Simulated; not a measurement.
A 6-atom cell of BaHCl started from a crystallographic database with hydrogen sites as listed was relaxed with 4 functionals, cell and atoms free, the symmetry of the start kept (meshes: PBE 6×6×4, r2SCAN 6×6×4, PBEsol 6×6×4, LDA 6×6×4). No spin polarisation and no zero-point or thermal motion.

The LDA result:
```
Ba H Cl
1.0
     4.28665    0.00000    0.00000
     0.00000    4.28665    0.00000
     0.00000    0.00000    6.95812
Ba H Cl
2 2 2
Cartesian
  0.0000 2.1433 1.4582
  2.1433 0.0000 5.5000
  0.0000 0.0000 0.0000
  2.1433 2.1433 0.0000
  0.0000 2.1433 4.5799
  2.1433 0.0000 2.3782
```

Space group P4/nmm (No. 129), tetragonal; conventional cell a = 4.287 Å, c = 6.958 Å, 21.31 Å³ an atom. Ba has 4 H at 2.59 Å and 5 Cl at 3.12–3.17 Å; H has 4 Ba at 2.59 Å and 4 Cl at 3.20 Å; Cl has 5 Ba at 3.12–3.17 Å and 4 H at 3.20 Å.

(1) Order the functionals by the relaxed volume, smallest first.
A. r2SCAN
B. PBEsol
C. LDA
D. PBE

(2) How does the cell change with PBEsol?

(3) How does the cell change with PBE?

(4) Held at the r2SCAN cell, what mean stress do LDA and PBE find, and does its sign point to their own minimum?

## Answers

(1) C (21.31 Å³/atom), B (22.20 Å³/atom), A (23.35 Å³/atom), D (23.63 Å³/atom).

(2) a = 4.341 Å, c = 7.069 Å; the volume differs by +4.2 % from LDA's. Around Ba lie 4 H at 2.62 Å and 5 Cl at 3.18–3.21 Å; around H lie 4 Ba at 2.62 Å and 4 Cl at 3.25 Å; around Cl lie 5 Ba at 3.18–3.21 Å and 4 H at 3.25 Å.

(3) a = 4.416 Å, c = 7.268 Å; the volume differs by +10.9 % from LDA's. Ba has 4 H at 2.67 Å and 5 Cl at 3.26–3.28 Å; H has 4 Ba at 2.67 Å and 4 Cl at 3.34 Å; Cl has 5 Ba at 3.26–3.28 Å and 4 H at 3.34 Å.

(4) Yes. LDA -3.18 GPa, and its relaxed volume is -8.8 % from r2SCAN's; PBE +0.41 GPa, and its relaxed volume is +1.2 % from r2SCAN's. Compression counts positive, so a positive stress asks for a larger cell.

Wall-clock times with 6 atoms in the input: LDA single point, 2.6 s; PBE band structure, 4.8 s; PBE relaxation, 11 s; LDA relaxation, 12 s; PBEsol relaxation, 14 s; r2SCAN relaxation, 19 s. They ran on 2 threads of AMD EPYC 7R13 (Zen 3). Launch command: `dft run input.yaml --threads 2 --pin off --max-ram 20275MiB --backend cpu --events-out ev --progress --plain --runs-dir out`. The times give a sense of scale, and aren't a controlled comparison. The hosts were shared with other jobs. The program was a development build.
